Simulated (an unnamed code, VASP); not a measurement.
# TlCl: VASP beside the unnamed code

```
CELL_PARAMETERS angstrom
3.83400 0.00000 0.11981
0.00000 3.83400 0.00000
0.11981 0.00000 3.83400
ATOMIC_POSITIONS crystal
Tl 0.00000 0.00000 0.00000
Cl 0.50000 0.50000 0.50000
```

Change from the starting cell: strain +0.0625 x Voigt [0, 0, 0, 0, 1, 0], atoms carried along.

Alike in both runs: task single point; functional LDA; k mesh 8 × 8 × 8; occupations gaussian, width 0.05 eV; no spin polarisation.

|  | VASP | unnamed code |
| --- | --- | --- |
| version | VASP 6.6.1 | unnamed code |
| potentials or method | VASP PAW LDA potentials, release 64 (Tl_d, Cl) | scalar-relativistic, plane waves, PAW |
| plane-wave cutoff (eV) | 520 | 420 |
| valence electrons in the cell | 20 | 20 |

VASP gave:

```
gap on the k mesh at the Fermi level (eV)       : 1.81
least direct gap on the mesh (eV)               : 1.81
pressure (GPa)                                  : -3.0
largest component of the traceless stress (GPa) : 0.35
```

Estimate the unnamed code's values.

gap on the k mesh at the Fermi level (eV): 1.83; least direct gap on the mesh (eV): 1.83; pressure (GPa): -3.0; largest component of the traceless stress (GPa): 0.34.

Caveats: spin-orbit coupling is left out, which as a rule narrows the gap of such compounds by several tenths of an eV. A k mesh can miss the band edges.

Run times:

|  | VASP | unnamed code |
| --- | --- | --- |
| wall time | not given | 3.1 s |
| run on | 1 core | 1 thread |
| processor | Intel Xeon Platinum 8488C (Sapphire Rapids) | not recorded |
| launch command | `mpirun -np 1 vasp_std > vasp.out` | `dft run input.yaml --threads 1 --pin off --max-ram 1228MiB --backend cpu --events-out ev --progress --plain --runs-dir out` |

Each time is that of a single run on a host shared with other jobs, which can slow it. A run may also have computed things that aren't shown. The unnamed code was a development build. These times show the scale of the cost.
